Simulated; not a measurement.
**K: what changed settings do**

All trials start from this input:

```yaml
crystal:
  lattice:
    - [-2.2081090471, 2.2081090471, 8.0458679461]
    - [2.2081090471, -2.2081090471, 8.0458679461]
    - [2.2081090471, 2.2081090471, -8.0458679461]
  atoms:
    - { symbol: K, position: [0.25, 0.75, 0.5] }
    - { symbol: K, position: [0.5, 0.5, 0.0] }
basis:
  ecutwfc: 420
kpoints:
  mp_grid: { grid: [6, 6, 6] }
hamiltonian:
  xc: pbe
scf:
  occupations: { method: gaussian, width: 0.1 }
output:
  forces: true
  stress: true
  eigenvalues: true
```

Command:

```bash
dft run input.yaml --threads 1 --pin off --max-ram 1331MiB --backend cpu --events-out ev --progress --plain --runs-dir out
```

The run converges in 7 SCF iterations on 30 irreducible k-points: pressure -0.05 GPa, no gap.

The inputs are trials, many of them unsound on purpose. Their numbers show the effect of the settings and aren't properties of the material. Each trial's input is given as a difference from the reference's; energies are extrapolated to zero smearing where there is one, and pressure is positive in compression. Charged cells sit in a uniform background, and their pressures hang on that convention.

**Question.** Trial 1:

```diff
+total_charge: -2
 kpoints:
-  mp_grid: { grid: [6, 6, 6] }
+  mp_grid: { kspacing: 1.5 }
```

What does the program give?

**Answer.** The run converges in 8 SCF iterations on 4 irreducible k-points: pressure -2.36 GPa (with the neutralising background of the charged cell), no gap.

**Question.** Trial 2:

```diff
 basis:
+  xc_grid: fine
 hamiltonian:
-  xc: pbe
+  xc: rpbe
+  dispersion: none
 scf:
+  max_iter: 84
```

How does this run end?

**Answer.** The program refuses the input:

```text
Error: YAML parse error: error: line 11 column 12: basis.xc_grid: `fine` is not a whole number from 1 to 63 (the points along each axis for each point of the dense box); leave the key out and the level goes by the root key accuracy, what the run computes, its functional and its kind of files
```

Next try, with these keys changed back:

```diff
 basis:
-  xc_grid: fine
```

The run converges in 7 SCF iterations on 30 irreducible k-points: pressure 0.21 GPa, no gap.

**Question.** Trial 3:

```diff
 basis:
-  ecutwfc: 420
+  ecutwfc: 510
+  xc_grid: 4
 kpoints:
-  mp_grid: { grid: [6, 6, 6] }
+  mp_grid: { grid: [2, 1, 1] }
 hamiltonian:
+  pseudopotentials: { kind: nc, source: vasp }
 scf:
-  occupations: { method: gaussian, width: 0.1 }
+  occupations: { method: tetrahedron }
+  max_iter: 61
 output:
+  populations: true
```

What happens?

**Answer.** The program refuses the input:

```text
Error: YAML parse error: error: line 16 column 41: unknown variant `vasp`, expected one of jth, dft, spms
```

Next try, with these keys changed back:

```diff
 hamiltonian:
-  pseudopotentials: { kind: nc, source: vasp }
```

The run converges in 8 SCF iterations on 2 irreducible k-points: energy 215 meV per atom below the reference, pressure -0.04 GPa, largest force 0.066 eV/Å, gap on the sampled k-points 0.29 eV (the reference is a metal, so it comes from the sampling or the changed settings). It warns that the printed bands weren't solved further after the SCF; that the mesh lowers the symmetry; that forces and stress under tetrahedra may miss the energy's slope.

**Question.** Trial 4:

```diff
 kpoints:
-  mp_grid: { grid: [6, 6, 6] }
+  mp_grid: { grid: [4, 4, 4], shift: [0, 0, 0.5] }
 hamiltonian:
+  dispersion: d4
 scf:
-  occupations: { method: gaussian, width: 0.1 }
+  occupations: { method: gaussian, width: 0.038 }
+  lower_state_search: standard
```

How does this run end?

**Answer.** The run converges in 8 SCF iterations on 15 irreducible k-points: pressure -0.20 GPa, no gap. It warns that the mesh lowers the symmetry.

**Question.** Trial 5:

```diff
 crystal:
   atoms:
-    - { symbol: K, position: [0.25, 0.75, 0.5] }
+    - { symbol: K, position: [0.25, 0.75, 0.5], spin: 0.5 }
 kpoints:
-  mp_grid: { grid: [6, 6, 6] }
+  mp_grid: { kspacing: 1.2 }
 hamiltonian:
-  xc: pbe
+  xc: lda
 scf:
+  lower_state_search: "off"
+  max_iter: 80
+  convergence: { dr2_threshold: "1e-8 eV" }
 output:
+  populations: true
+magnetization:
+  spin_polarized: true
```

What happens?

**Answer.** The run converges in 20 SCF iterations on 4 irreducible k-points: pressure -0.17 GPa, no gap, cell moment 0.29 μB. It warns that the SCF threshold is loose for the stress.

**Question.** Trial 6:

```diff
 hamiltonian:
-  xc: pbe
+  xc: pbesol
 scf:
-  occupations: { method: gaussian, width: 0.1 }
+  occupations: { method: cold, width: 0.046 }
+  max_iter: 300
```

How does this run end?

**Answer.** The run converges in 6 SCF iterations on 30 irreducible k-points: pressure -0.17 GPa, no gap.

Wall times with 2 atoms in the input, where recorded: PBE single point (3 runs), 2.4 to 7 s each; PBE+D4 single point, 5.8 s; RPBE single point, 6.3 s; PBEsol single point, 8.1 s; LDA single point, 12 s. They ran on one thread (processor not recorded). The times give a sense of scale, and aren't a controlled comparison. The program was a development build.
